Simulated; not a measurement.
# LiGa: what symmetry allows forces and stress to be

```yaml
crystal:
  lattice:
    - [0.00000, 3.08450, 3.08450]
    - [3.08450, 0.00000, 3.08450]
    - [3.08450, 3.08450, 0.00000]
  atoms:
    - { symbol: Li, position: [0.00000, 0.00000, 0.00000] }
    - { symbol: Li, position: [0.26459, 0.23541, 0.26459] }
    - { symbol: Ga, position: [0.50000, 0.50000, 0.50000] }
    - { symbol: Ga, position: [0.75000, 0.75000, 0.75000] }
```

The calculation used an electronic-structure code, DFT PBE, scalar-relativistic, plane waves, PAW.

Plane waves to 420 eV, a k mesh through Γ of 10×10×10 on the computed 4-atom cell and Gaussian smearing (0.10 eV); no spin polarisation.

This distorted cell has space group Imm2, with 4 operations.

Problem. Without a calculation: in which directions can each atom feel a force?

Solution. A force must be left unchanged by every operation that keeps its atom in place, so it lies in the space that those operations leave fixed. Atoms that the group maps onto each other feel forces of one size.
```
atom site symmetry operations at the site equivalent to atom allowed force (Cartesian)
 Li1            mm2                       4                   1   along (0.00, 1.00, 0.00)
 Li2            mm2                       4                   2   along (0.00, 1.00, 0.00)
 Ga3            mm2                       4                   3   along (0.00, 1.00, 0.00)
 Ga4            mm2                       4                   4   along (0.00, 1.00, 0.00)
```

That leaves 4 independent force components of 12, tied by 1 condition that the forces sum to zero, so 3 remain. A relaxation in this cell that keeps the symmetry moves the atoms in these directions alone.

Problem. And the stress tensor?

Solution. It must be invariant under the point group, which leaves 3 independent components: yz, xy vanish; xx = zz.

Problem. Do the computed values obey this?

Solution. Yes. Forces (eV/Å):
```
Li1  0.000  0.083  0.000
Li2  0.000 -0.215  0.000
Ga3  0.000  0.109  0.000
Ga4  0.000  0.024  0.000
```

Stress (GPa, compression positive, xx yy zz yz xz xy): 1.89 1.92 1.89 0.00 0.02 0.00. The program imposes the same operations on density, forces and stress, so this confirms the analysis and is no independent test of the calculation.

Run time: the PBE single point behind this (4 atoms in its input) took 16 s on one thread (processor not recorded). The program was a development build.
